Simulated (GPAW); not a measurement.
# MnPt (P4/mmm) in GPAW: a series of runs

Runs on MnPt. Level: PBEsol. Tasks: single point.

All numbers are computed with GPAW 26.7.0; they aren't measurements. Logs are shortened: lines on timing, memory, paths and dates and some standing lists are left out, and cuts for length are marked. The log counts tension as positive stress, the text compression.

### Step 1. Starting point

The structure is tetragonal, space group P4/mmm (No. 123). The conventional cell has a = 2.830 Å, b = 2.830 Å, c = 3.660 Å, α = 90.00°, β = 90.00°, γ = 90.00°. Around Pt (site symmetry 4/mmm) lie 8 Mn at 2.71 Å and 4 Pt at 2.83 Å. Mn (site symmetry 4/mmm) is surrounded by 8 Pt at 2.71 Å and 4 Mn at 2.83 Å.

### Step 2. Single point, PBEsol

run.py

```python
from ase import Atoms
from ase.dft.bandgap import bandgap
from ase.io import write
from ase.units import GPa
from gpaw import GPAW, PW, setup_paths

setup_paths.insert(0, '.')

atoms = Atoms(['Pt', 'Pt', 'Mn', 'Mn'],
              cell=[[5.66, 0.0, 0.0],
                    [0.0, 2.83, 0.0],
                    [0.0, 0.0, 3.66]],
              scaled_positions=[[0.25, 0.5, 0.5],
                                [0.75, 0.5, 0.5],
                                [0.0, 0.0, 0.0],
                                [0.5, 0.0, 0.0]],
              pbc=True)

calc = GPAW(mode=PW(600),
            xc='PBEsol',
            kpts={'size': (4, 7, 5), 'gamma': True},
            occupations={'name': 'fermi-dirac', 'width': 0.05},
            nbands=53,
            convergence={'density': 1e-05, 'energy': 1e-05},
            maxiter=150,
            txt='gpaw.txt')
atoms.calc = calc
energy = atoms.get_potential_energy()
forces = atoms.get_forces()
stress = atoms.get_stress()
calc.write('gs.gpw')
write('result.traj', atoms)
print(f'Energy: {energy:.6f} eV')
print('Forces (eV/A):')
print(forces.round(4))
print('Stress (GPa):', (stress / GPa).round(3))
print('Fermi level:', round(calc.get_fermi_level(), 4), 'eV')
print(f'Gap: {bandgap(calc)[0]:.4f} eV, direct: {bandgap(calc, direct=True)[0]:.4f} eV')
```

Potentials or basis: PAW data sets generated in the run's folder for this functional, pw.

The run is started by

```
> gpaw-setup -f PBEsol Mn Pt
> OMP_NUM_THREADS=1 python run.py
```

gpaw.txt:

```text
__  _  _
 | _ |_)|_||  |
 |__||  | ||/\| - 26.7.0

Input parameters:
  mode=PW(ecut=600.0),
  convergence={'density': 1e-05, 'energy': 1e-05},
  kpts=MonkhorstPack(size=(4, 7, 5), gamma=True),
  maxiter=150,
  nbands=53,
  occupations=Occupations(name='fermi-dirac', width=0.05),
  xc=XC(name='PBEsol')

Diagonalizing LCAO Hamiltonian
Converting LCAO to pw mode
   .-------------.
  /|             |
 * |             |
 | | Pt     Pt   |
 | .-------------.
 |/             /
 Mn-----Mn-----*

Atoms  # Å, Bohr magnetons
|   | symbol |        x |        y |        z |    initial magnetic moments |
|---|--------|----------|----------|----------|-----------------------------|
| 0 |     Pt | 1.415000 | 1.415000 | 1.830000 | ( 0.0000,  0.0000,  0.0000) |
| 1 |     Pt | 4.245000 | 1.415000 | 1.830000 | ( 0.0000,  0.0000,  0.0000) |
| 2 |     Mn | 0.000000 | 0.000000 | 0.000000 | ( 0.0000,  0.0000,  0.0000) |
| 3 |     Mn | 2.830000 | 0.000000 | 0.000000 | ( 0.0000,  0.0000,  0.0000) |

Unit cell  # Å
| periodic |        x |        y |        z |  lengths |    angles |
|----------|----------|----------|----------|----------|-----------|
|      yes | 5.660000 | 0.000000 | 0.000000 | 5.660000 | 90.000000 |
|      yes | 0.000000 | 2.830000 | 0.000000 | 2.830000 | 90.000000 |
|      yes | 0.000000 | 0.000000 | 3.660000 | 3.660000 | 90.000000 |

Number of symmetries: 8
Symmetry operations  # r_c * U_cc + t_c -> r_c
|   | kind |            matrix            |
|---|------|------------------------------|
| 0 |  E   |  1, 0, 0,  0, 1, 0,  0, 0, 1 |
| 1 |  σ   |  1, 0, 0,  0, 1, 0,  0, 0,-1 |
| 2 |  σ   |  1, 0, 0,  0,-1, 0,  0, 0, 1 |
| 3 |  C2  |  1, 0, 0,  0,-1, 0,  0, 0,-1 |
| 4 |  σ   | -1, 0, 0,  0, 1, 0,  0, 0, 1 |
| 5 |  C2  | -1, 0, 0,  0, 1, 0,  0, 0,-1 |
| 6 |  C2  | -1, 0, 0,  0,-1, 0,  0, 0, 1 |
| 7 |  i   | -1, 0, 0,  0,-1, 0,  0, 0,-1 |

BZ-sampling:
  Number of BZ points: 140
  Number of IBZ points: 36

  Monkhorst-Pack size: [4, 7, 5]
  Monkhorst-Pack shift: [0.125, 0.0, 0.0]

K-points  # in reciprocal-cell coordinates
|     |                                coordinates |     weight |
|-----|--------------------------------------------|------------|
|   0 | (  0.00000000,   0.00000000,   0.00000000) | 0.00714286 |
|   1 | (  0.00000000,   0.00000000,   0.20000000) | 0.01428571 |
|   2 | (  0.00000000,   0.00000000,   0.40000000) | 0.01428571 |
|   3 | (  0.00000000,   0.14285714,   0.00000000) | 0.01428571 |
|   4 | (  0.00000000,   0.14285714,   0.20000000) | 0.02857143 |
|   5 | (  0.00000000,   0.14285714,   0.40000000) | 0.02857143 |
|   6 | (  0.00000000,   0.28571429,   0.00000000) | 0.01428571 |
|   7 | (  0.00000000,   0.28571429,   0.20000000) | 0.02857143 |
|   8 | (  0.00000000,   0.28571429,   0.40000000) | 0.02857143 |
|   9 | (  0.00000000,   0.42857143,   0.00000000) | 0.01428571 |
| ... |                                            |            |
|  35 | (  0.50000000,   0.42857143,   0.40000000) | 0.02857143 |

Plane wave coefficients: 2015
Cutoff: 600.0 eV

Spin-components: 1 (collinear spins)
Bands:           53
Projectors:      24
Spin-degeneracy: 2
Datatype:        complex128

Parallelization:
  kpt:    1
  domain: 1
  band:   1

Density:
  Valence electrons: 62.0
  Components: 1
  Grid points: [32 16 21]
  Charge: 0.0  # |e|

Potential:
  Grid points: [32 16 21]

species:
  Pt:
    name:    Platinum
    Z:       78.0
    valence: 16
    core:    62
    charge:  0.0  # [|e|]
    compensation charges:
      type: gauss
      rc: 0.41  # [Å]
      lmax: 2
    cutoffs:
      filter: 2.26  # [Å]
      core: 2.26  # [Å]
    projectors
    | kind |    occ | energy [eV] | rcut [Å] |
    |------|--------|-------------|----------|
    |   6s |  1.000 |      -5.666 |    1.307 |
    |   5p |  6.000 |     -56.073 |    1.371 |
    |   6p |  0.000 |      -0.783 |    1.371 |
    |   5d |  9.000 |      -6.179 |    1.307 |
    |    s |        |      21.545 |    1.307 |
    |    d |        |      21.032 |    1.307 |

    Using partial waves for Pt as LCAO basis

  Mn:
    name:    Manganese
    Z:       25.0
    valence: 15
    core:    10
    charge:  0.0  # [|e|]
    compensation charges:
      type: gauss
      rc: 0.38  # [Å]
      lmax: 2
    cutoffs:
      filter: 2.14  # [Å]
      core: 0.86  # [Å]
    projectors
    | kind |    occ | energy [eV] | rcut [Å] |
    |------|--------|-------------|----------|
    |   3s |  2.000 |     -85.624 |    1.275 |
    |   4s |  2.000 |      -5.124 |    1.275 |
    |   3p |  6.000 |     -54.486 |    1.281 |
    |   4p |  0.000 |      -1.348 |    1.281 |
    |   3d |  5.000 |      -6.794 |    1.138 |
    |    d |        |      20.417 |    1.138 |

    Using partial waves for Mn as LCAO basis

Reference energy: -1063437.807360  # eV

eigensolver:
  PPCG
  Converge bands: occupied
  niter=2

density mixing:
  MSR1-Mixer
  Pratt-step length: 0.05
  Maximum mixing coefficient: 0.75
  Old densities: 10
  SVD Regularization: 0.005
  Good broyden scale: 1.0
  Trust region scale: 1.0
  Backstep threshold: 4.0
  History deletion threshold: 6.0
  Fourier metric: weight=20.0, sigma=0.015

occupation numbers:
  Fermi-Dirac:
    width: 0.0500  # eV

poisson solver:
  ecut: 4800.0  # eV

xc functional:
  name: PBEsol with 2 nearest neighbor stencil

convergence criteria:
- Maximum integral of absolute [dens]ity change: 1e-05 electrons / valence electron
- Maximum [total energy] change in last 3 cyles: 1e-05 eV / valence electron
- Maximum integral of absolute [eigenst]ate change: 4e-08 eV^2 / valence electron
maximum number of iterations: 150

SCF iterations
|iter     | |      energy | eigst |  dens |
|---------|-|-------------|-------|-------|
|iter:   1| |  -41.277587 | +0.43 |       |
|iter:   2| |  -36.410675 | -1.42 | -0.83 |
|iter:   3| |  -35.400513 | -2.48 | -1.21 |
|iter:   4| |  -34.565856 | -2.13 | -1.35 |
|iter:   5| |  -34.696786 | -2.87 | -1.79 |
|iter:   6| |  -34.476227 | -3.81 | -1.48 |
|iter:   7| |  -34.472689 | -4.35 | -2.14 |
|iter:   8| |  -34.468097 | -3.38 | -2.18 |
|iter:   9| |  -34.469376 | -3.30 | -2.47 |
|iter:  10| |  -34.470191 | -4.22 | -3.11 |
|iter:  11| |  -34.470414 | -4.85 | -3.62 |
|iter:  12| |  -34.470466c| -5.59 | -3.94 |
|iter:  13| |  -34.470476c| -5.91 | -4.16 |
|iter:  14| |  -34.470476c| -7.34 | -4.98 |
|iter:  15| |  -34.470476c| -7.91c| -5.32c|

Converged in 15 steps
Energy contributions relative to reference atoms: (reference = -1063437.807360)

Energy contributions:
  Kinetic:         -59.167081
  Coulomb:          46.743061
  Zero:             -0.560276
  External:          0.000000
  Xc:              -21.446622
  Entropy:          -0.079117
  Spinorbit:         0.000000
  ----------------------------
  Free energy:     -34.510034
  Extrapolated:    -34.470476

dipole moment: (-12.861191, -12.861192, -16.633203)  # |e|*Ang

Fermi level: 9.791
Eigenvalues  # (at kpt = [0.000, 0.000, 0.000])
| band index |      eig [eV] | occ [0-2] |
|------------|---------------|-----------|
|          0 |       -69.130 |     2.000 |
|        ... |               |           |
|         24 |         7.839 |     2.000 |
|         25 |         8.197 |     2.000 |
|         26 |         8.200 |     2.000 |
|         27 |         8.265 |     2.000 |
|         28 |         8.622 |     2.000 |
|         29 |         9.328 |     2.000 |
|         30 |         9.741 |     1.460 |
|         31 |         9.757 |     1.327 |
|         32 |        10.506 |     0.000 |
|         33 |        10.761 |     0.000 |
|         34 |        10.769 |     0.000 |
|         35 |        11.084 |     0.000 |
|         36 |        11.645 |     0.000 |
|         37 |        13.016 |     0.000 |
|         38 |        20.678 |     0.000 |
|         39 |        20.679 |     0.000 |
|        ... |               |           |
|         52 |        30.657 |     0.000 |

No gap
No difference between direct/indirect transitions

Forces  # eV/Ang
|        x |       y |       z |
|----------|---------|---------|
|  0.00003 | 0.00000 | 0.00000 |  # Pt   0
| -0.00003 | 0.00000 | 0.00000 |  # Pt   1
|  0.00000 | 0.00000 | 0.00000 |  # Mn   2
|  0.00000 | 0.00000 | 0.00000 |  # Mn   3

Stress tensor  # eV/Ang^3
|        x |        y |        z |
|----------|----------|----------|
| 0.212652 | 0.000000 | 0.000000 |
| 0.000000 | 0.206599 | 0.000000 |
| 0.000000 | 0.000000 | 0.111902 |

# Writing to gs.gpw (mode='')
```

Run time: 99 s. Hardware: 1 thread of Arm Neoverse V1, shared host; peak memory 0.23 GiB.

What came out:

| Quantity | Value |
| --- | --- |
| Free energy | -34.5100 eV |
| Pressure | -28.4 GPa |
| Band gap on the k mesh | none (metal or under the smearing width) |

Stress tensor (GPa, compression positive):
```
-34.07   0.00   0.00
  0.00 -33.10   0.00
  0.00   0.00 -17.93
```

Levels at points of the mesh, in eV from the Fermi level:
```
           k point  band 28  band 29  band 30  band 31  band 32  band 33  band 34  band 35
(0.00, 0.00, 0.00)    -1.53    -1.17    -0.46    -0.05    -0.03     0.71     0.97     0.98
(0.50, 0.00, 0.00)    -1.08    -0.84    -0.84     0.03     0.03     0.04     0.04     0.56
```

Caveat: the pressure on the cell as given is tens of GPa. The run has no spin-orbit coupling, so splittings on Pt are missing.

### Step 3. Single point, PBEsol, collinear spin, ferromagnetic start

run.py, as its differences from that of step 2:

```diff
@@ -17,2 +17,3 @@
               pbc=True)
+atoms.set_initial_magnetic_moments([0.0, 0.0, 4.0, 4.0])
 
@@ -36,2 +37,3 @@
 print('Stress (GPa):', (stress / GPa).round(3))
+print('Moments:', calc.get_magnetic_moments().round(3))
 print('Fermi level:', round(calc.get_fermi_level(), 4), 'eV')
```

Potentials or basis: PAW data sets generated in the run's folder for this functional, pw.

The run is started by

```
> gpaw-setup -f PBEsol Mn Pt
> OMP_NUM_THREADS=1 python run.py
```

Run time: 3 min. Hardware: 1 thread of Arm Neoverse V1, shared host; peak memory 0.29 GiB.

Results (log left out):

| Item | Value |
| --- | --- |
| Free energy | -36.1661 eV |
| Pressure | -3.8 GPa |
| Band gap on the k mesh | none (metal or under the smearing width) |
| Net moment | 8.23 μB per cell |
| Site moments | Pt +0.34; Mn +3.59 μB |

Stress tensor (GPa, compression positive):
```
-3.25  0.00  0.00
 0.00 -1.00  0.00
 0.00  0.00 -7.16
```

Levels at points of the mesh, in eV from the Fermi level:
Spin up:
```tsv
k point	band 32	band 33	band 34	band 35	band 36	band 37	band 38	band 39
(0.00, 0.00, 0.00)	-1.26	-0.34	-0.01	0.00	0.37	1.38	2.89	10.38
(0.50, 0.00, 0.00)	-1.30	-1.16	-1.16	-0.48	-0.48	5.51	5.51	6.47
```
Spin down:
```
           k point  band 24  band 25  band 26  band 27  band 28  band 29
(0.00, 0.00, 0.00)    -2.27    -1.52    -1.01    -0.20     0.12     0.49
(0.50, 0.00, 0.00)    -1.94    -1.76    -1.76     0.53     0.53     0.53
```

### Step 4. Single point, PBEsol, collinear spin, antiferromagnetic start

run.py, as its differences from that of step 3:

```diff
@@ -17,3 +17,3 @@
               pbc=True)
-atoms.set_initial_magnetic_moments([0.0, 0.0, 4.0, 4.0])
+atoms.set_initial_magnetic_moments([0.0, 0.0, 4.0, -4.0])
```

Potentials or basis: PAW data sets generated in the run's folder for this functional, pw.

The run is started by

```
> gpaw-setup -f PBEsol Mn Pt
> OMP_NUM_THREADS=1 python run.py
```

gpaw.txt:

```text
__  _  _
 | _ |_)|_||  |
 |__||  | ||/\| - 26.7.0

Input parameters:
  mode=PW(ecut=600.0),
  convergence={'density': 1e-05, 'energy': 1e-05},
  kpts=MonkhorstPack(size=(4, 7, 5), gamma=True),
  maxiter=150,
  nbands=53,
  occupations=Occupations(name='fermi-dirac', width=0.05),
  xc=XC(name='PBEsol')

Diagonalizing LCAO Hamiltonian
Converting LCAO to pw mode
   .-------------.
  /|             |
 * |             |
 | | Pt     Pt   |
 | .-------------.
 |/             /
 Mn-----Mn-----*

Atoms  # Å, Bohr magnetons
|   | symbol |        x |        y |        z |    initial magnetic moments |
|---|--------|----------|----------|----------|-----------------------------|
| 0 |     Pt | 1.415000 | 1.415000 | 1.830000 | ( 0.0000,  0.0000,  0.0000) |
| 1 |     Pt | 4.245000 | 1.415000 | 1.830000 | ( 0.0000,  0.0000,  0.0000) |
| 2 |     Mn | 0.000000 | 0.000000 | 0.000000 | ( 0.0000,  0.0000,  4.0000) |
| 3 |     Mn | 2.830000 | 0.000000 | 0.000000 | ( 0.0000,  0.0000, -4.0000) |

Unit cell  # Å
| periodic |        x |        y |        z |  lengths |    angles |
|----------|----------|----------|----------|----------|-----------|
|      yes | 5.660000 | 0.000000 | 0.000000 | 5.660000 | 90.000000 |
|      yes | 0.000000 | 2.830000 | 0.000000 | 2.830000 | 90.000000 |
|      yes | 0.000000 | 0.000000 | 3.660000 | 3.660000 | 90.000000 |

Number of symmetries: 8
Symmetry operations  # r_c * U_cc + t_c -> r_c
|   | kind |            matrix            |
|---|------|------------------------------|
| 0 |  E   |  1, 0, 0,  0, 1, 0,  0, 0, 1 |
| 1 |  σ   |  1, 0, 0,  0, 1, 0,  0, 0,-1 |
[... 156 lines left out ...]

Converged in 14 steps
Energy contributions relative to reference atoms: (reference = -1063437.807360)

Energy contributions:
  Kinetic:         -13.402226
  Coulomb:           9.923217
  Zero:             -0.717403
  External:          0.000000
  Xc:              -32.372044
  Entropy:          -0.017015
  Spinorbit:         0.000000
  ----------------------------
  Free energy:     -36.585471
  Extrapolated:    -36.576963

dipole moment: (-12.744743, -12.744749, -16.482608)  # |e|*Ang

Total magnetic moment: (0.000000, 0.000000, 0.000001)

Local magnetic moments
|        x |        y |         z |
|----------|----------|-----------|
| 0.000000 | 0.000000 | -0.000001 |  # Pt   0
| 0.000000 | 0.000000 | -0.000001 |  # Pt   1
| 0.000000 | 0.000000 |  3.565787 |  # Mn   2
| 0.000000 | 0.000000 | -3.565784 |  # Mn   3

Fermi level: 10.018
Eigenvalues  # (at kpt = [0.000, 0.000, 0.000])
| band index |      eig [eV] | occ [0-1] |      eig [eV] | occ [0-1] |
|------------|---------------|-----------|---------------|-----------|
|          0 |       -70.674 |     1.000 |       -70.674 |     1.000 |
|        ... |               |           |               |           |
|         23 |         7.383 |     1.000 |         7.383 |     1.000 |
|         24 |         7.487 |     1.000 |         7.487 |     1.000 |
|         25 |         7.986 |     1.000 |         7.986 |     1.000 |
|         26 |         8.262 |     1.000 |         8.262 |     1.000 |
|         27 |         8.262 |     1.000 |         8.262 |     1.000 |
|         28 |         8.719 |     1.000 |         8.719 |     1.000 |
[... 8 lines left out ...]
|         37 |        13.065 |     0.000 |        13.065 |     0.000 |
|         38 |        20.603 |     0.000 |        20.603 |     0.000 |
|        ... |               |           |               |           |
|         52 |        30.721 |     0.000 |        30.729 |     0.000 |

No gap
No difference between direct/indirect transitions

Forces  # eV/Ang
|        x |       y |       z |
|----------|---------|---------|
|  0.00040 | 0.00000 | 0.00000 |  # Pt   0
| -0.00040 | 0.00000 | 0.00000 |  # Pt   1
|  0.00000 | 0.00000 | 0.00000 |  # Mn   2
| -0.00000 | 0.00000 | 0.00000 |  # Mn   3

Stress tensor  # eV/Ang^3
|        x |        y |        z |
|----------|----------|----------|
| 0.055227 | 0.000000 | 0.000000 |
| 0.000000 | 0.023784 | 0.000000 |
| 0.000000 | 0.000000 | 0.044687 |

# Writing to gs.gpw (mode='')
```

Run time: 3 min. Hardware: 1 thread of Arm Neoverse V1, shared host; peak memory 0.29 GiB.

What came out:

```yaml
Free_energy: -36.5855 eV
Pressure: -6.6 GPa
Band_gap_on_the_k_mesh: none (metal or under the smearing width)
Net_moment: 0.00 μB per cell
Site_moments: Pt -0.00; Mn +3.57, -3.57 μB
```

### Step 5. Single point, PBEsol, collinear spin, ferromagnetic start

run.py, as its differences from that of step 4:

```diff
@@ -17,3 +17,3 @@
               pbc=True)
-atoms.set_initial_magnetic_moments([0.0, 0.0, 4.0, -4.0])
+atoms.set_initial_magnetic_moments([0.0, 0.0, 5.5, 5.5])
```

The run is started by

```
> gpaw-setup -f PBEsol Mn Pt
> OMP_NUM_THREADS=1 python run.py
```

Wall time 3.1 min (1 thread of Arm Neoverse V1, shared host); peak memory 0.29 GiB.

Results (log left out):

* Free energy: -36.1661 eV
* Pressure: -3.8 GPa
* Band gap on the k mesh: none (metal or under the smearing width)
* Net moment: 8.24 μB per cell
* Site moments: Pt +0.34; Mn +3.59 μB

Stress tensor (GPa, compression positive):
```
-3.25  0.00  0.00
 0.00 -1.00  0.00
 0.00  0.00 -7.16
```

Levels at points of the mesh, in eV from the Fermi level:
Spin up:
```
           k point  band 33  band 34  band 35  band 36  band 37  band 38
(0.00, 0.00, 0.00)    -0.34    -0.01     0.00     0.37     1.38     2.89
(0.50, 0.00, 0.00)    -1.16    -1.16    -0.48    -0.48     5.51     5.51
```
Spin down:
```tsv
k point	band 23	band 24	band 25	band 26	band 27	band 28	band 29	band 30
(0.00, 0.00, 0.00)	-2.28	-2.27	-1.52	-1.01	-0.20	0.12	0.49	1.28
(0.50, 0.00, 0.00)	-1.94	-1.94	-1.76	-1.76	0.53	0.53	0.53	0.53
```

### Step 6. Single point, PBEsol, collinear spin, antiferromagnetic start

run.py, as its differences from that of step 5:

```diff
@@ -17,3 +17,3 @@
               pbc=True)
-atoms.set_initial_magnetic_moments([0.0, 0.0, 5.5, 5.5])
+atoms.set_initial_magnetic_moments([0.0, 0.0, 5.5, -5.5])
```

Potentials or basis: PAW data sets generated in the run's folder for this functional, pw.

The run is started by

```
> gpaw-setup -f PBEsol Mn Pt
> OMP_NUM_THREADS=1 python run.py
```

Run time: 2.9 min. Hardware: 1 thread of Arm Neoverse V1, shared host; peak memory 0.29 GiB.

Results (log left out):

```yaml
Free_energy: -36.5855 eV
Pressure: -6.6 GPa
Band_gap_on_the_k_mesh: none (metal or under the smearing width)
Net_moment: 0.00 μB per cell
Site_moments: Pt -0.00; Mn +3.57, -3.57 μB
```

Stress tensor (GPa, compression positive):
```
-8.85  0.00  0.00
 0.00 -3.81  0.00
 0.00  0.00 -7.16
```

Levels at points of the mesh, in eV from the Fermi level:
Spin up:
| k point | band 29 | band 30 | band 31 | band 32 | band 33 | band 34 |
| --- | --- | --- | --- | --- | --- | --- |
| (0.00, 0.00, 0.00) | -1.30 | -0.94 | -0.79 | 0.76 | 1.46 | 1.63 |
| (0.50, 0.00, 0.00) | -1.37 | -1.20 | -0.52 | 0.38 | 0.40 | 1.51 |
Spin down:
```tsv
k point	band 29	band 30	band 31	band 32	band 33	band 34
(0.00, 0.00, 0.00)	-1.30	-0.94	-0.79	0.76	1.46	1.63
(0.50, 0.00, 0.00)	-1.37	-1.20	-0.52	0.38	0.40	1.51
```

Spin-orbit coupling is left out, which matters for the levels of Pt.

### Step 7. Overview

| spin | gap on the mesh (eV) | pressure (GPa) | moment (μB) |
| --- | --- | --- | --- |
| off | none | -28.4 | - |
| collinear, ferromagnetic start | none | -3.8 | 8.24 |
| collinear, antiferromagnetic start | none | -6.6 | 0.00 |

Alike in all rows: task single point; level PBEsol; potentials or basis PAW data sets generated in the run's folder for this functional, pw; cell as given; k mesh 4 × 7 × 5; cutoff (eV) 600; smearing fermi-dirac 0.05 eV.

Every run on the cell as given and a fine mesh finds a metal.

Caveats: the pressure on the cell as given is tens of GPa (some runs).

Total energies depend on the potentials used, so only differences within one code and one set of settings carry meaning.
